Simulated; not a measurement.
**All-electron card of ScS**

```yaml
crystal:
  lattice:
    - [0.00000, 2.58300, 2.58300]
    - [2.58300, 0.00000, 2.58300]
    - [2.58300, 2.58300, 0.00000]
  atoms:
    - { symbol: Sc, position: [0.50000, 0.50000, 0.50000] }
    - { symbol: S, position: [0.00000, 0.00000, 0.00000] }
```

Atom numbers follow the list: Sc1, S2.

Conventional cell: a = 5.166 Å, b = 5.166 Å, c = 5.166 Å, α = 90.00°, β = 90.00°, γ = 90.00°. Sc (atom 1) is surrounded by 6 S at 2.58 Å. Around S (atom 2) lie 6 Sc at 2.58 Å.

The geometry is COD entry 1539525, unchecked; take it as a test cell.

Spin polarisation is left out, and whether a magnetic state lies lower isn't shown here.

Methods: DFT, LDA, all-electron LAPW, scalar-relativistic; DFT, LDA, PAW with the program's default frozen-core files, scalar-relativistic.

For LAPW: a Γ-centred 10×10×10 k mesh, Fermi–Dirac smearing of 0.02 eV, basis error target 0.25 meV/atom, no spin polarisation. PAW takes a cutoff of 420 eV at this cell (files made with PBE, cores remade for this functional). The runs share mesh, smearing and spin set-up. Values come from LAPW unless marked.

```yaml
Density_of_states_at_the_Fermi_level_0.2_eV_bin: 1.07 states/eV per cell
Löwdin_charges_with_0.11_e_of_the_cell_spilling_out_of_the_atomic_basis_so_their_sizes_and_signs_hang_on_that_basis: Sc1 0.50, S2 -0.39 e
Volume_per_atom: 17.23 Å³
```

Problem. Predict this quantity. Band gap.

Solution. none: with an odd electron count and no spin polarisation the bands can't all be full, a metal in this set-up (spin order or a larger cell could open a gap).

Problem. Give the computed value. Bader charges (from the PAW run).

Solution. Sc1 +1.49, S2 -1.49 e.

Problem. Predict this quantity. Pressure at this cell.

Solution. -4.33 GPa.

Of two timed runs behind this (inputs of 2 atoms), the shorter took 11 s of wall time and the longer 19 s, on one thread of Arm Neoverse V2. Launch command: `dft run input.yaml --threads 1 --pin off --max-ram 3072MiB --backend cpu --events-out ev --progress --plain --runs-dir out`. The hosts were shared, and the program was a development build.
